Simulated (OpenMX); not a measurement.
TiS2 under changes of volume

One of the cells (19.139 Å³/atom); the others are scaled copies at fixed shape and fractional positions:

```
Ti S
1.0
     3.41200    0.00000    0.00000
    -1.70600    2.95488    0.00000
     0.00000    0.00000    5.69500
Ti S
1 2
Direct
  0.00000 0.00000 0.00000
  0.66667 0.33333 0.75000
  0.33333 0.66667 0.25000
```

| Property | Result |
| --- | --- |
| Program | OpenMX 3.8.5 |
| Functional | LDA |
| Potentials or basis | OpenMX 2013 LDA set, Ti7.0-s3p2d2, S7.0-s2p2d1f1, fixed grid of 36 × 36 × 70 points |
| k mesh | 9 × 9 × 5 |
| Occupations | fermi-dirac, width 0.05 eV |
| Spin | no spin polarisation |

```csv
volume (Å³/atom),energy over the lowest point (meV/atom),largest force (eV/Å)
17.991,0.00,0.503
18.374,2.16,0.235
18.756,9.50,0.013
19.139,21.45,0.244
19.522,37.51,0.457
19.905,57.25,0.655
20.287,?,?
```

Task: What does the run at 20.287 Å³/atom give?

Result: Energy over the lowest point 80.32 meV/atom; largest force 0.838 eV/Å.

Worked out: A Birch-Murnaghan fit of order 3 (a polynomial in V^(-2/3)) to the other rows has its minimum at 18.03 Å³/atom with B0 = V·E''(V) = 113 GPa and B' = 4.5 at fixed shape and positions, which overstates the stiffness. It gives 80.18 meV/atom at 20.287 Å³/atom, against the run's 80.32.

Energies are extrapolated to zero smearing.

Caveats: the basis of atomic orbitals isn't converged, which shifts pressures, moduli and gaps.

Run times: 7 timed runs behind this (LDA single point; inputs of 3 atoms) took 3.2 to 3.5 min of wall time each (median 3.4 min), on one thread of Intel Xeon Platinum 8488C (Sapphire Rapids). Launch command: `openmx TiS2.dat -nt 1 > TiS2.std`. The hosts were shared with other jobs.
